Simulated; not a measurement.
**CsHgBr$_{3}$: strain energy, fitted**

CsHgBr$_{3}$, Pm-3m, a = 5.602 Å. The structure is a COD entry; whether it is the stable form wasn't checked. The program: r2SCAN, PAW, 500 eV, Γ-centred 6×6×6 mesh on 5 atoms, Gaussian smearing 0.10 eV; no spin polarisation. Series: uniaxial strain along c, with a, b and atoms relaxed; x is the strain in per cent. y is the free energy over the unstrained cell, V0 = 35.156 Å³/atom.

| x (%) | y (meV/atom) |
| --- | --- |
| -3.0 | ? |
| -2.0 | 1.53 |
| -1.0 | 0.36 |
| 0.0 | 0.00 |
| 1.0 | 0.35 |
| 2.0 | 1.33 |
| 3.0 | 2.88 |

Task: Fit y = c2 x² + c3 x³ to the other rows, turn c2 into a modulus, and predict the missing energy.

Result: Least squares on the rows shown. y = 0.3573 x² − 0.01243 x³. In eV per unit strain² c2 is 3.573; this is Young's modulus along the axis (E = ½ Y V0 ε²): 2 × 3.573 × 160.2 / (35.156) = 33 GPa. At x = -3.0 the fit asked for gives 3.55 meV/atom. The run gave 3.62 meV/atom, so the fit is 0.07 meV/atom too low, a small miss on the scale of the series.

Spin–orbit coupling is left out, which can shift energies with elements as heavy as these.

Symmetry holds off the tilts and polar distortions that many cubic perovskites undergo.

Wall times with 5 atoms in the input, where recorded: r2SCAN single point, 15 s on one thread of Arm Neoverse V2; r2SCAN cell relaxation (6 runs), 1.9 to 2.5 min each on one thread of Arm Neoverse V1. The times give a sense of scale, and aren't a controlled comparison. The hosts were shared, so the times are rough. The program was a development build.
